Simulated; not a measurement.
# CrTe2 (P-3m1): equation of state

An exercise on one series of results from a longer session: the logs are not shown, and one member is left open.

Method: DFT PBE, scalar-relativistic, plane waves, PAW.

The runs add the D3(BJ) dispersion term to the functional named. Spin polarisation is switched off on purpose; where the compound carries moments, volume, stiffness and gap are then not the real material's.

### Starting point

The structure is trigonal, space group P-3m1 (No. 164). Conventional cell: a = 3.536 Å, b = 3.536 Å, c = 6.238 Å, α = 90.00°, β = 90.00°, γ = 120.00°. Around Cr (site symmetry -3m) lie 6 Te at 2.63 Å. Te (site symmetry 3m) has 3 Cr at 2.63 Å as nearest neighbours.

Structure file:

```cif
data_structure
_symmetry_space_group_name_H-M 'P 1'
_symmetry_Int_Tables_number 1
_cell_length_a 3.5362
_cell_length_b 3.5362
_cell_length_c 6.2381
_cell_angle_alpha 90.000
_cell_angle_beta 90.000
_cell_angle_gamma 120.000
_cell_volume 67.55
loop_
_atom_site_label
_atom_site_type_symbol
_atom_site_fract_x
_atom_site_fract_y
_atom_site_fract_z
_atom_site_occupancy
Cr1 Cr 0.00000 0.00000 0.50000 1
Te1 Te 0.33333 0.66667 0.23511 1
Te2 Te 0.66667 0.33333 0.76489 1
```

An earlier run at PBE left this cell at 22.518 Å³/atom and -0.01 GPa (12×12×6 mesh).

Volume factors to run: 0.980, 1.020, 0.960, 1.040.

The first run:

File input.yaml:

```yaml
crystal:
  lattice:
    - [3.512420258, 0.0, 0.0]
    - [-1.756210129, 3.0418451722, 0.0]
    - [0.0, 0.0, 6.1961916081]
  atoms:
    - { symbol: Cr, position: [0.0, 0.0, 0.5] }
    - { symbol: Te, position: [0.3333333333, 0.6666666667, 0.2351133243] }
    - { symbol: Te, position: [0.6666666667, 0.3333333333, 0.7648866757] }
basis:
  ecutwfc: 420
  ecutrho_ratio: 4
kpoints:
  mp_grid: { grid: [12, 12, 6] }
hamiltonian:
  xc: pbe
  dispersion: d3bj
scf:
  occupations: { method: gaussian, width: 0.05 }
output:
  forces: true
  stress: true
  eigenvalues: true
relax:
  f_tol: 0.01
  max_steps: 40
  cell: { stress_tol: 0.1, fix: [volume] }
```

The run is started by

```sh
$ dft run input.yaml --threads 1 --pin off --max-ram 2560MiB --backend cpu --events-out ev --progress --plain --runs-dir out
```

Steps of the session up to this table: Volume × 0.980; At 1.020 of the relaxed volume; At 0.960 of the relaxed volume; Volume × 1.040.

One of the session's tables, all rows but one given; the rest of the session is left out.

It belongs to the step «The fit». 

| volume (Å³/atom) | energy (meV/atom) | pressure (GPa) |
| --- | --- | --- |
| 21.617 | 10.28 | 4.21 |
| 22.067 | 2.22 | 1.84 |
| 22.518 | 0.00 | -0.01 |
| 22.968 | ? | ? |
| 23.418 | 2.44 | -0.59 |

Estimate the missing values for volume (Å³/atom) = 22.968.

Worked estimate for «energy (meV/atom)». A straight line through the neighbours (22.518, 0.00) and (23.418, 2.44) gives 0.00 + (2.44 − 0.00) × (22.968 − 22.518) / (23.418 − 22.518) = 1.22; a parabola fitted to 3 rows on both sides gives 0.08.

**Answer.** energy (meV/atom): 1.33; pressure (GPa): -0.67. In «energy (meV/atom)» the line misses by -0.11 and the parabola by -1.25.

To keep in mind: Warnings in the runs' records: dispersion switch in reach, relaxed geometry near dispersion switch.

Run times: 5 of the runs behind this (inputs of 3 atoms) took 57 to 74 s of wall time each (median 67 s), on one thread of AMD EPYC 7B13 (Zen 3). The hosts were shared with other jobs. The program was a development build.
